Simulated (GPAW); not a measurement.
Crystal: Li3Sb.

```
CELL_PARAMETERS angstrom
0.00000 3.27246 3.27246
3.27246 0.00000 3.27246
3.27246 3.27246 0.00000
ATOMIC_POSITIONS crystal
Sb 0.00000 0.00000 0.00000
Li 0.25000 0.25000 0.25000
Li 0.75000 0.75000 0.75000
Li 0.50000 0.50000 0.50000
```

The cell comes from a database or a generator and needn't be the stable form of this composition.

Base run:

```yaml
Program: GPAW 26.7.0
Functional: PBE
Potentials_or_basis: GPAW PAW data sets (gpaw-data 1.2.1)
Cutoff: 800 eV
Basis: pw
k_mesh: 7 × 7 × 7
Occupations: fermi-dirac, width 0.05 eV
Spin: no spin polarisation
```

Its results: band gap on the k mesh 0.81 eV, indirect (least direct gap 2.31 eV); pressure 0.2 GPa.

Question: The run is repeated on the same cell with these changes: functional from PBE to r2SCAN. What comes out?

Answer: Band gap on the k mesh 1.21 eV, indirect (least direct gap 3.00 eV); pressure 0.4 GPa.

r2SCAN gives the wider gap, since meta-GGAs in the generalised Kohn-Sham scheme recover part of the derivative discontinuity.

Caveats: spin-orbit coupling is left out, which moves the levels of the heavy elements; an odd mesh through Γ misses points on the zone boundary, where band edges often lie (some runs); the PAW data sets were made with another functional, which shifts forces and pressure a little (some runs); the mesh misses the band edges, which the band path finds closer together (some runs).

Wall-clock times with 4 atoms in the input: PBE single point, 22 s; r2SCAN band structure, 5.1 min. They ran on one thread of Arm Neoverse V2. The times give a sense of scale, and aren't a controlled comparison. The hosts were shared with other jobs.
